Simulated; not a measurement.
Method: DFT PBE, scalar-relativistic, plane waves, PAW. All cells share a 420 eV cutoff and Γ-centred k meshes spaced at most about 0.3 Å⁻¹ (2π included). No spin polarisation.

All energies are static (0 K, no zero-point motion).

Two relaxed structures of CaHBr:

1.

Space group I4_1md (No. 109). a = 3.614 Å, b = 3.614 Å, c = 20.523 Å, α = 90.00°, β = 90.00°, γ = 90.00°
```tsv
atom	site	symmetry	x	y	z
Ca	4a	2mm.	0.5000	0.5000	0.0511
H	4a	2mm.	0.0000	0.0000	0.0360
Br	4a	2mm.	0.5000	0.5000	0.9112
```

2.

Space group P-6m2 (No. 187). a = 4.870 Å, b = 4.870 Å, c = 10.192 Å, α = 90.00°, β = 90.00°, γ = 120.00°
| atom | site | symmetry | x | y | z |
| --- | --- | --- | --- | --- | --- |
| Ca | 2i | 3m. | 0.6667 | 0.3333 | 0.2077 |
| Ca | 1d | -6m2 | 0.3333 | 0.6667 | 0.5000 |
| H | 2g | 3m. | 0.0000 | 0.0000 | 0.3465 |
| H | 1a | -6m2 | 0.0000 | 0.0000 | 0.0000 |
| Br | 2h | 3m. | 0.3333 | 0.6667 | 0.2010 |
| Br | 1f | -6m2 | 0.6667 | 0.3333 | 0.5000 |

Task: Which form is favoured at zero pressure, and by what margin per atom?

Result: Cell 1 is lower, by 264 meV/atom. Cell 1 has space group I4_1md (No. 109), 22.3 Å³/atom and a gap of 2.48 eV on its mesh; cell 2 has space group P-6m2 (No. 187), 23.3 Å³/atom and a gap of 1.44 eV. Counting Br or H atoms around Ca (for each partner element, those within 1.25 times its shortest distance or 1.15 times the sum of covalent radii, where it is the nearest in units of that sum or under 1.3; a plus sign parts groups by distance over the sum of covalent radii; a slash parts the counts of unlike sites), cell 1 has Ca 3+4 and cell 2 has Ca 4/5. The denser one is the lower, and pressure would at first widen the difference. Both come from invented guesses. The lowest form computed isn't among them: it has space group P4/nmm (No. 129), 22.2 Å³/atom, is reached from a cell as deposited in COD and lies 0.31 eV/atom below the best shown.

Kohn–Sham gaps at this level usually fall short of measured ones. With hydrogen, zero-point motion can shift such differences by 10 meV/atom or more. Cells relaxed within their symmetry can be saddle points. Some types were kept out of the candidates beforehand, so the set may lack a known form.
